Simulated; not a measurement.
A first try at a check of PAW against all-electron LAPW of GaAs, space group Imm2, using the program through its Python package.

Script `gaas_paw_lapw.py`:
```python
from dataclasses import dataclass

import dft as az
import numpy as np
from pymatgen.core import Lattice, Structure
from pymatgen.io.ase import AseAtomsAdaptor


@dataclass
class Settings:
    functional: str = "pbesol"
    mesh: tuple[int, ...] = (9, 9, 9)
    occupations: str = "fixed"


cfg = Settings()


def count_gap(report):
    # lowest empty less highest filled band, counting bands; zero where they overlap
    return max(report.get("gap_by_band_count_ev") or 0.0, 0.0)


def main() -> None:
    pmg_structure = Structure(
        Lattice([(-2.47805, 2.6317, 1.48483), (2.47805, -2.6317, 1.48483), (2.47805, 2.6317, -1.48483)]),
        ["Ga", "As"],
        [
            (0.60206, 0.10206, 0.5),
            (0.95242, 0.95242, 0.0),
        ],
    )
    xtal = az.Crystal.from_ase(AseAtomsAdaptor.get_atoms(pmg_structure))

    job = (
        xtal.calculation()
        .functional(cfg.functional)
        .kpoints(mesh=cfg.mesh)
        .occupations(cfg.occupations)
        .scf(self_checks="low")
        .stress()
        .forces()
        .band_table()
    )
    variants = {
        "PAW": job.pseudopotentials("paw"),
        "LAPW": job.pseudopotentials("all_electron", lapw=True),
    }
    rows = []
    for label, variant in variants.items():
        data = variant.run().report
        levels = np.array(data["eigenvalues_ev"][0]) - data["fermi_energy_ev"]
        print(label, "levels at the first k-point near E_F:", np.round(levels[np.abs(levels) < 5], 3))
        rows.append((label, data["n_electrons"], np.trace(data["stress_gpa"]) / 3, count_gap(data)))
    print("     treatment  electrons in bands           P GPa  gap by band count eV")
    for row in rows:
        print(f"{str(row[0]):>14s}  {row[1]:18.1f}  {row[2]:14.3f}  {row[3]:20.3f}")


if __name__ == "__main__":
    main()
```

`python gaas_paw_lapw.py` gives:
```text
DeckWarning: basis.ecutwfc = 420 eV, auto-derived from the records' recommended cutoffs: set by Ga (normal level)
RunWarning: iter 1: σ=0 fill of 14 bands saw a band overlap (occupied 12.4713 eV > unoccupied 7.2675 eV) — on an unconverged iterate often a transient of an unconverged empty band; one that stands at [...]
RunWarning: the bands overlap at the fill by count (14 filled at each k-point of a channel): the highest filled level, 12.477632 eV at k-index 87, stands 5.2302 eV over the lowest empty one, 7.247403 [...]
PAW levels at the first k-point near E_F: [-4.269 -3.9    1.924  2.36 ]
LAPW levels at the first k-point near E_F: [-4.27  -3.901  1.923  2.361]
     treatment  electrons in bands           P GPa  gap by band count eV
           PAW                28.0           0.495                 0.000
          LAPW                44.0           0.517                 0.000
```
(Warnings from the package without file and line, shortened, repeats left out.)

No error stopped it. What is wrong with the input all the same?

The fault: fixed occupations, though the bands overlap at this level of theory. The change:

```diff
--- before
+++ after
@@ -12,3 +12,4 @@
     mesh: tuple[int, ...] = (9, 9, 9)
-    occupations: str = "fixed"
+    occupations: str = "fermi_dirac"
+    smearing_width: float = 0.05
 
@@ -38,3 +39,3 @@
         .kpoints(mesh=cfg.mesh)
-        .occupations(cfg.occupations)
+        .occupations(cfg.occupations, width=cfg.smearing_width)
         .scf(self_checks="low")
```

After the fix:

`python gaas_paw_lapw.py` gives:
```text
DeckWarning: basis.ecutwfc = 420 eV, auto-derived from the records' recommended cutoffs: set by Ga (normal level)
PAW levels at the first k-point near E_F: [-3.024 -2.26  -1.897  3.955  4.341]
LAPW levels at the first k-point near E_F: [-3.023 -2.261 -1.898  3.954  4.342]
     treatment  electrons in bands           P GPa  gap by band count eV
           PAW                28.0          -4.092                 0.000
          LAPW                44.0          -4.072                 0.000
```
(Warnings from the package without file and line.)

Caveats:
- These settings explore the input space; cutoff and mesh may be short of convergence.
- The computed bands are complete only to about 4.6 eV above the Fermi level.
- A gap by band count of zero or less means overlapping bands, a metal.
- The structure comes from a database of computed cells and needn't be a stable or known phase.
- Levels are Kohn-Sham eigenvalues on this mesh, without spin-orbit coupling.
- Pressure is positive in compression; the treatments may keep other shells as core, so totals and counts of electrons can differ.
- Hardware and time: 2.1 min on 1 thread of Arm Neoverse N1 (shared host), peak memory 0.73 GiB.
